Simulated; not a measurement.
## How stiff is this cell of Ta₂O₅?

Cell: a COD entry, its atoms then relaxed with PBE in this cell.

```xyz
14
Lattice="3.6770 0.0000 0.0000 0.0000 6.2170 0.0000 0.0000 0.0000 7.7940" Properties=species:S:1:pos:R:3 pbc="T T T"
Ta    1.8385    3.1085    3.8970
Ta    1.8385    3.1085    0.0000
Ta    0.0000    0.0000    3.8970
Ta    0.0000    0.0000    0.0000
O     3.6718    4.2150    3.8970
O     0.0052    2.0020    3.8970
O     0.0052    4.2150    0.0000
O     3.6718    2.0020    0.0000
O     1.8385    3.1085    5.8455
O     1.8385    3.1085    1.9485
O     1.8385    0.0000    3.8970
O     1.8385    0.0000    0.0000
O     0.0000    0.0000    5.8455
O     0.0000    0.0000    1.9485
```

Atom numbers follow the list; atoms alike are taken as one site, whose name carries the number of the first.

All values are calculated (DFT, PBE, plane waves and PAW, scalar-relativistic, 420 eV cutoff, Γ-centred 7×4×3 k-points, Fermi–Dirac smearing 0.02 eV), not measured.

The cell is stretched along z (the third Cartesian axis of the run's cell), x and y held, and the ions relax again each time. Tension counts as positive.

| strain along z (%) | stress along z (GPa) | stress along x (GPa) | gap on the k-mesh (eV) |
| --- | --- | --- | --- |
| -3 | -26.0 | -11.5 | 0.53 |
| -2 | -16.1 | -10.8 | 0.49 |
| -1 | ? | ? | ? |
| 0 | 0.9 | -9.5 | 0.41 |
| +1 | 8.3 | -8.9 | 0.37 |
| +2 | 14.9 | -8.3 | 0.33 |
| +3 | 20.8 | -7.8 | 0.29 |

**Question.** Estimate the row at -1 % from the others.

**Answer.** stress along z (GPa): -7.2; stress along x (GPa): -10.1; gap on the k-mesh (eV): 0.44. Worked: parabolas through the other 6 rows give -7.3 and -10.1 GPa at -1 %. Their slopes at zero strain are 778 GPa (the stiffness along z) and 61 GPa (the coupling of z to x). They hold at this cell, where the calculated pressure is 8.3 GPa. The gap closes by 38 meV per per cent of stretch between the rows next to zero strain; the parabola gives 0.45 eV for the withheld row.

All values belong to this cell and structure model. This high-symmetry form of Ta2O5 is unstable when cold, to bending of the straight metal–oxygen–metal chains of this idealised model. The symmetry of the cell holds that distortion back, wholly or in part, and it would change the field gradients, the more the larger the distortion.

Time and hardware: 7 timed runs behind this (inputs of 14 atoms) took 11 to 17 s of wall time each (median 11 s), on 4 threads of Arm Neoverse V1. Launch command: `dft run input.yaml --threads 4 --pin off --max-ram 8192MiB --backend cpu --events-out ev --progress --plain --runs-dir out`. The hosts were shared with other jobs. The program was a development build.
